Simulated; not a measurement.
An input for the program (ScS):

input.yaml

```yaml
crystal:
  lattice:
    - [0.0, 2.583, 2.583]
    - [2.583, 0.0, 2.583]
    - [2.583, 2.583, 0.0]
  atoms:
    - { symbol: Sc, position: [0.5, 0.5, 0.5] }
    - { symbol: S, position: [0.0, 0.0, 0.0] }
kpoints:
  mp_grid: { grid: [9, 9, 9] }
scf:
  occupations: { method: fixed }
  mixing: { algorithm: anderson, beta: 0.005, ndim: 1 }
  max_iter: 50
hamiltonian:
  xc: r2scan
  pseudopotentials: { kind: all_electron, lapw: { basis_error: 0.001 } }
  hubbard:
    sites: [{ species: Sc, l: d, u_eff: 4 }]
    double_counting: fll
    projectors: ortho-atomic
output: {}
phonons:
  method: fd
  supercell: [1, 1, 1]
```

Potentials or basis: all-electron LAPW, scalar-relativistic.

Run with:

```sh
$ dft run input.yaml --threads 1 --pin off --max-ram 2560MiB --backend cpu --events-out ev --progress --plain --runs-dir out
```

**Question.** Does this run start?

**Answer.** The run stopped without a result. It printed:

Output:

```text
Error: inconsistent input (scf.occupations.method, magnetization): a σ = 0 step fill (method: fixed, or a smearing width below the step floor) cannot realise an odd electron count (25) without a locked total moment — the per-k integer fill puts the same N_el/2 bands in each spin channel; set magnetization.spin_polarized: true with magnetization.spin_locking.lock_magnetization: hard and an odd magnetization.initial_magnetization (the unpaired electron then fills one channel), or use a smearing method with a finite width, such as fermi_dirac
```

Cost: the r2SCAN+U phonon run behind this lasted 0.31 s of wall time on one thread of Intel Xeon Platinum 8488C (Sapphire Rapids), with a peak memory of 0.076 GiB. The host was shared, and the program was a development build.
